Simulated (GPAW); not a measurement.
A run of GPAW 26.7.0:

File run.py:

```python
import numpy as np
import spglib
from ase import Atoms
from ase.dft.bandgap import bandgap
from ase.io import read, write
from ase.units import GPa
from gpaw import GPAW, PW
from gpaw.hybrids import NonSelfConsistentHybridXCCalculator
from gpaw.hybrids.energy import non_self_consistent_energy

atoms = read('YSb.cif')
cell, positions, numbers = spglib.find_primitive(
    (atoms.cell[:], atoms.get_scaled_positions(), atoms.numbers), symprec=1e-4)
atoms = Atoms(numbers, cell=cell, scaled_positions=positions, pbc=True)

calc = GPAW(mode=PW(500),
            xc='LDA',
            kpts={'size': (5, 5, 5), 'gamma': True},
            occupations={'name': 'fermi-dirac', 'width': 0.05},
            nbands=26,
            convergence={'density': 1e-05, 'energy': 1e-05, 'bands': 22, 'eigenstates': 1e-07},
            maxiter=150,
            txt='gpaw.txt')
atoms.calc = calc
energy = atoms.get_potential_energy()
forces = atoms.get_forces()
stress = atoms.get_stress()
calc.write('gs.gpw')
write('result.traj', atoms)
print(f'Energy: {energy:.6f} eV')
print('Forces (eV/A):')
print(forces.round(4))
print('Stress (GPa):', (stress / GPa).round(3))
print('Fermi level:', round(calc.get_fermi_level(), 4), 'eV')
print(f'Gap: {bandgap(calc)[0]:.4f} eV, direct: {bandgap(calc, direct=True)[0]:.4f} eV')

for xc in ['HSE06', 'YS-PBE0', 'EXX']:
    e = non_self_consistent_energy(calc, xc).sum()
    print(f'{xc} energy on these orbitals: {e:.6f} eV')
    nsc = NonSelfConsistentHybridXCCalculator.from_dft_calculation(
        calc.dft, xc, log=f'levels-{xc}.txt')
    dft_skn, hyb_skn = nsc.calculate(calc.dft.ibzwfs, 0, 22)
    np.savetxt(f'levels-{xc}.dat', hyb_skn.reshape((-1, hyb_skn.shape[-1])), fmt='%.4f')
```

YSb.cif

```cif
data_YSb
_cell_length_a 6.19000000
_cell_length_b 6.19000000
_cell_length_c 6.19000000
_cell_angle_alpha 90.00000000
_cell_angle_beta 90.00000000
_cell_angle_gamma 90.00000000
_space_group_name_H-M_alt 'Fm-3m'
_space_group_name_Hall '-F 4 2 3'
_space_group_IT_number 225
loop_
_space_group_symop_operation_xyz
'x,y,z'
'-x,-y,-z'
'-y,x,z'
'y,-x,-z'
'-x,-y,z'
'x,y,-z'
'y,-x,z'
'-y,x,-z'
'x,-y,-z'
'-x,y,z'
'-y,-x,-z'
'y,x,z'
'-x,y,-z'
'x,-y,z'
'y,x,-z'
'-y,-x,z'
'z,x,y'
'-z,-x,-y'
'z,-y,x'
'-z,y,-x'
'z,-x,-y'
'-z,x,y'
'z,y,-x'
'-z,-y,x'
'-z,x,-y'
'z,-x,y'
'-z,-y,-x'
'z,y,x'
'-z,-x,y'
'z,x,-y'
'-z,y,x'
'z,-y,-x'
'y,z,x'
'-y,-z,-x'
'x,z,-y'
'-x,-z,y'
'-y,z,-x'
'y,-z,x'
'-x,z,y'
'x,-z,-y'
'-y,-z,x'
'y,z,-x'
'-x,-z,-y'
'x,z,y'
'y,-z,-x'
'-y,z,x'
'x,-z,y'
'-x,z,-y'
'x,y+1/2,z+1/2'
'-x,-y+1/2,-z+1/2'
'-y,x+1/2,z+1/2'
'y,-x+1/2,-z+1/2'
'-x,-y+1/2,z+1/2'
'x,y+1/2,-z+1/2'
'y,-x+1/2,z+1/2'
'-y,x+1/2,-z+1/2'
'x,-y+1/2,-z+1/2'
'-x,y+1/2,z+1/2'
'-y,-x+1/2,-z+1/2'
'y,x+1/2,z+1/2'
'-x,y+1/2,-z+1/2'
[... 41 lines left out ...]
'y+1/2,-x,z+1/2'
'-y+1/2,x,-z+1/2'
'x+1/2,-y,-z+1/2'
'-x+1/2,y,z+1/2'
'-y+1/2,-x,-z+1/2'
'y+1/2,x,z+1/2'
'-x+1/2,y,-z+1/2'
'x+1/2,-y,z+1/2'
'y+1/2,x,-z+1/2'
'-y+1/2,-x,z+1/2'
'z+1/2,x,y+1/2'
'-z+1/2,-x,-y+1/2'
'z+1/2,-y,x+1/2'
'-z+1/2,y,-x+1/2'
'z+1/2,-x,-y+1/2'
'-z+1/2,x,y+1/2'
'z+1/2,y,-x+1/2'
'-z+1/2,-y,x+1/2'
'-z+1/2,x,-y+1/2'
'z+1/2,-x,y+1/2'
'-z+1/2,-y,-x+1/2'
'z+1/2,y,x+1/2'
'-z+1/2,-x,y+1/2'
'z+1/2,x,-y+1/2'
'-z+1/2,y,x+1/2'
'z+1/2,-y,-x+1/2'
'y+1/2,z,x+1/2'
'-y+1/2,-z,-x+1/2'
'x+1/2,z,-y+1/2'
'-x+1/2,-z,y+1/2'
'-y+1/2,z,-x+1/2'
'y+1/2,-z,x+1/2'
'-x+1/2,z,y+1/2'
'x+1/2,-z,-y+1/2'
'-y+1/2,-z,x+1/2'
'y+1/2,z,-x+1/2'
'-x+1/2,-z,-y+1/2'
'x+1/2,z,y+1/2'
'y+1/2,-z,-x+1/2'
'-y+1/2,z,x+1/2'
'x+1/2,-z,y+1/2'
'-x+1/2,z,-y+1/2'
'x+1/2,y+1/2,z'
'-x+1/2,-y+1/2,-z'
'-y+1/2,x+1/2,z'
'y+1/2,-x+1/2,-z'
'-x+1/2,-y+1/2,z'
'x+1/2,y+1/2,-z'
'y+1/2,-x+1/2,z'
'-y+1/2,x+1/2,-z'
'x+1/2,-y+1/2,-z'
'-x+1/2,y+1/2,z'
'-y+1/2,-x+1/2,-z'
'y+1/2,x+1/2,z'
'-x+1/2,y+1/2,-z'
'x+1/2,-y+1/2,z'
'y+1/2,x+1/2,-z'
'-y+1/2,-x+1/2,z'
'z+1/2,x+1/2,y'
'-z+1/2,-x+1/2,-y'
'z+1/2,-y+1/2,x'
'-z+1/2,y+1/2,-x'
'z+1/2,-x+1/2,-y'
'-z+1/2,x+1/2,y'
'z+1/2,y+1/2,-x'
'-z+1/2,-y+1/2,x'
'-z+1/2,x+1/2,-y'
'z+1/2,-x+1/2,y'
'-z+1/2,-y+1/2,-x'
'z+1/2,y+1/2,x'
'-z+1/2,-x+1/2,y'
'z+1/2,x+1/2,-y'
'-z+1/2,y+1/2,x'
'z+1/2,-y+1/2,-x'
'y+1/2,z+1/2,x'
'-y+1/2,-z+1/2,-x'
'x+1/2,z+1/2,-y'
'-x+1/2,-z+1/2,y'
'-y+1/2,z+1/2,-x'
'y+1/2,-z+1/2,x'
'-x+1/2,z+1/2,y'
'x+1/2,-z+1/2,-y'
'-y+1/2,-z+1/2,x'
'y+1/2,z+1/2,-x'
'-x+1/2,-z+1/2,-y'
'x+1/2,z+1/2,y'
'y+1/2,-z+1/2,-x'
'-y+1/2,z+1/2,x'
'x+1/2,-z+1/2,y'
'-x+1/2,z+1/2,-y'
loop_
_atom_site_label
_atom_site_type_symbol
_atom_site_symmetry_multiplicity
_atom_site_Wyckoff_symbol
_atom_site_fract_x
_atom_site_fract_y
_atom_site_fract_z
_atom_site_occupancy
Sb1 Sb 4 a 0.0000000000 0.0000000000 0.0000000000 1
Y1 Y 4 b 0.5000000000 0.0000000000 0.0000000000 1
```

Potentials or basis: the program's PAW data sets (release 1.2.1) made for this functional, pw.

Launch:

```bash
$ OMP_NUM_THREADS=1 python run.py
```

Hardware: 1 thread of Arm Neoverse V1, on a shared host.

Task: How long does it take, and how much memory?

Result: It took 20 min on 1 thread of Arm Neoverse V1, with other jobs on the host, peak memory 0.94 GiB. Counts: scf iterations 9, plane waves 1524, bands 26, k points 10.
